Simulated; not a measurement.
NbH2, DFT, LDA, all-electron LAPW, scalar-relativistic, run on 1 thread of Intel(R) Xeon(R) 6975P-C (Granite Rapids) on a shared host.

The geometry is COD entry 9009022, unchecked; take it as a test cell. The listed cell was then made from it by scaling, straining or moving an atom.

Command: `dft run input.yaml --threads 1 --pin off --max-ram 4096MiB --backend cpu --events-out ev --progress --plain --runs-dir out`

```yaml
crystal:
  lattice:
    - [0.0, 2.32713, 2.2815]
    - [2.32713, 0.0, 2.2815]
    - [2.32713, 2.32713, 0.0]
  atoms:
    - { symbol: Nb, position: [0.0, 0.0, 0.0] }
    - { symbol: H, position: [0.25, 0.25, 0.25] }
    - { symbol: H, position: [0.75, 0.75, 0.75] }
kpoints:
  mp_grid: { grid: [15, 15, 15] }
  band_path:
    path:
      - [0.0, 0.0, 0.0]
      - [0.0, 0.5, 0.5]
      - [0.25, 0.75, 0.5]
      - [0.0, 0.5, 0.0]
      - [0.0, 0.0, 0.0]
      - [0.5, 0.5, 0.0]
      - [0.38005, 0.61995, 0.0]
      - [-0.38005, 0.38005, 0.0]
      - [0.0, 0.0, 0.0]
    npoints: 5
scf:
  occupations: { method: fermi_dirac, width: 0.03 }
hamiltonian:
  xc: lda
  pseudopotentials: { kind: all_electron, lapw: { basis_error: 0.001 } }
output:
  forces: true
  stress: true
  eigenvalues: true
```

Task: How large is the problem that the program sets up?

Result: 288 irreducible k-points, 259 plane waves at Γ, 20 bands.

Task: About how long does it take, and how much memory does it use?

Result: 21 s of wall time for 9 SCF iterations, with a peak of 0.65 GiB. Times on shared machines scatter by tens of per cent.
